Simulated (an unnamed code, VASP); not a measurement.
**Mg3Si: VASP beside the unnamed code**

The input INCAR:

```
  PREC = Accurate
  ENCUT = 520
  EDIFF = 1E-7
  ISMEAR = -1
  SIGMA = 0.05
  LREAL = False
  LASPH = True
  NELM = 60
  ALGO = Normal
  ISIF = 2
  LWAVE = False
  LCHARG = False
  GGA = PS
  NBANDS = 13
```

Contents of KPOINTS:

```
regular mesh
0
Gamma
  9 6 5
```

Contents of POSCAR:

```
Mg3Si
1.0
    3.1885852185      0.0000000000      0.0000000000
    0.0000000000      5.0319850443      0.0000000000
    0.0000000000      0.0000000000      5.2982518348
Si Mg
1 3
Direct
    0.5000000000      0.0000000000      0.1643670000
    0.5000000000      0.5000000000      0.8413820000
    0.0000000000      0.5000000000      0.3264760000
    0.0000000000      0.0000000000      0.6677750000
```

The input input.yaml:

```yaml
crystal:
  lattice:
    - [3.1885852185, 0.0, 0.0]
    - [0.0, 5.0319850443, 0.0]
    - [0.0, 0.0, 5.2982518348]
  atoms:
    - { symbol: Si, position: [0.5, 0.0, 0.164367] }
    - { symbol: Mg, position: [0.5, 0.5, 0.841382] }
    - { symbol: Mg, position: [0.0, 0.5, 0.326476] }
    - { symbol: Mg, position: [0.0, 0.0, 0.667775] }
hamiltonian:
  xc: pbesol
  pseudopotentials: { kind: paw }
kpoints:
  mp_grid: { grid: [9, 6, 5] }
scf:
  occupations: { method: fermi_dirac, width: 0.05 }
output:
  forces: true
  stress: true
  eigenvalues: true
```

Change from the starting cell: volume scaled by 1.06.

Alike in both runs: task single point; functional PBEsol; k mesh 9 × 6 × 5; occupations fermi-dirac, width 0.05 eV; no spin polarisation.

|  | VASP | unnamed code |
| --- | --- | --- |
| version | VASP 6.6.1 | unnamed code |
| potentials or method | VASP PAW PBE potentials, release 64 (Si, Mg) | unnamed-code PAW |
| plane-wave cutoff (eV) | 520 | 420 |
| valence electrons in the cell | 10 | 34 |

```csv
,VASP,unnamed code,unnamed code less VASP
gap on the k mesh at the Fermi level (eV),none,none,-
pressure (GPa),-3.4,-3.4,+0.06
largest component of the traceless stress (GPa),0.41,0.41,-0.004
rms of the force components (eV/Å),0.016,0.017,+0.0002
```

Atom by atom the forces differ by 0.000 eV/Å (rms over components). A gap of «none» marks a metal or a gap that the smearing closes. The two sets of potentials don't hold the same shells in valence.

Caveats: the PAW data sets were made with another functional, which shifts forces and pressure a little (VASP); the PAW data sets come from PBE, with cores solved anew for the run's functional, which leaves a small shift of forces and pressure (unnamed code).

How long it took:

|  | VASP | unnamed code |
| --- | --- | --- |
| wall time | not given | 4.7 s |
| run on | 1 core | 1 thread |
| processor | Intel Xeon Platinum 8488C (Sapphire Rapids) | Intel Xeon at 2.3 GHz |
| launch command | `mpirun -np 1 vasp_std > vasp.out` | `dft run input.yaml --threads 1 --pin off --max-ram 3584MiB --backend cpu --events-out ev --progress --plain --runs-dir out` |

Each run was timed once on a host shared with other jobs, which can slow it. A time includes anything else that the run computed. The unnamed code was a development build.
